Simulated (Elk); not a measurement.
SnS:

```
CELL_PARAMETERS angstrom
0.00000 3.26514 3.26514
3.26514 0.00000 3.26514
3.26514 3.26514 0.00000
ATOMIC_POSITIONS crystal
Sn 0.00000 0.00000 0.00000
S 0.25000 0.25000 0.25000
```

Measurements of this composition are mostly on another form, of space group No. 62.

Base run:

- Program: Elk 11.2.3 (patched build)
- Functional: TB-mBJ
- Potentials or basis: APW+lo
- rgkmax: 8
- k mesh: 7 × 7 × 7
- Occupations: fermi-dirac, width 0.05 eV
- Spin: no spin polarisation

Its results: band gap on the k mesh 0.95 eV, indirect (least direct gap 1.32 eV).

Q: The run is repeated on the same cell with these changes: functional from TB-mBJ to LDA. What comes out?

A: Band gap on the k mesh 0.29 eV, indirect (least direct gap 0.71 eV).

Caveats: spin-orbit coupling is left out, which moves the levels of the heavy elements; the mesh misses the band edges, which the band path finds closer together; this is a model potential without an energy functional, so only levels have meaning (some runs).

Wall times with 2 atoms in the input: LDA band structure, 22 s; TB-mBJ band structure, 97 s. They ran on 2 threads of Arm Neoverse V2. Launch command: `OMP_NUM_THREADS=2 elk`. The times give a sense of scale, and aren't a controlled comparison. The hosts were shared with other jobs.
